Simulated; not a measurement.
The system is YbP.

```
CELL_PARAMETERS angstrom
0.00000 2.77575 2.77575
2.77575 0.00000 2.77575
2.77575 2.77575 0.00000
ATOMIC_POSITIONS crystal
Yb 0.50000 0.50000 0.50000
P 0.00000 0.00000 0.00000
```

Base run:

| Item | Value |
| --- | --- |
| Program | unnamed code |
| Functional | PBEsol |
| Potentials or basis | built-in PAW |
| Cutoff | 420 eV |
| Density cutoff | 1680 eV |
| k mesh | 8 × 8 × 8 |
| Occupations | fermi-dirac, width 0.05 eV |
| Spin | collinear spin, ferromagnetic start |
| Starting moments | [1.0, 0.0] μB |
| Hubbard terms | Yb f U = 1 eV |

Its results: band gap on the k mesh none (metal or under the smearing width); pressure -0.8 GPa; net moment 0.00 μB per cell.

After a change of settings the same cell gave: band gap on the k mesh none (metal or under the smearing width); pressure 0.3 GPa; net moment 0.00 μB per cell. Which change was it?
A. functional from PBEsol to LDA; hubbard terms from Yb f U = 1 eV to none; hubbard projectors from ortho-atomic (the default) to none
B. hubbard terms from Yb f U = 1 eV to Yb f U = 3 eV
C. functional from PBEsol to BLYP; hubbard terms from Yb f U = 1 eV to none; hubbard projectors from ortho-atomic (the default) to none
D. hubbard terms from Yb f U = 1 eV to Yb f U = 8 eV

B.

Caveats: the magnetic or orbital state may not be the lowest; spin-orbit coupling is left out, which moves the levels of the heavy elements; the PAW data sets come from PBE, with cores solved anew for the run's functional, which leaves a small shift of forces and pressure; the density of states is complete only up to the lowest level of the last band computed.

Not every run made on this cell is shown here.

Cost: 10 timed runs behind this (inputs of 2 atoms) took 6.1 to 47 s of wall time each (median 32 s), on 2 threads of various AMD EPYC, Arm Neoverse and Intel Xeon processors. Among them: LDA band structure, 6.1 s; BLYP band structure, 6.2 s; PBEsol band structure, 7.5 s. Launch command: `dft run input.yaml --threads 2 --pin off --max-ram 5632MiB --backend cpu --events-out ev --progress --plain --runs-dir out`. Each time covers all that its run computed. The hosts were shared, and the program was a development build.
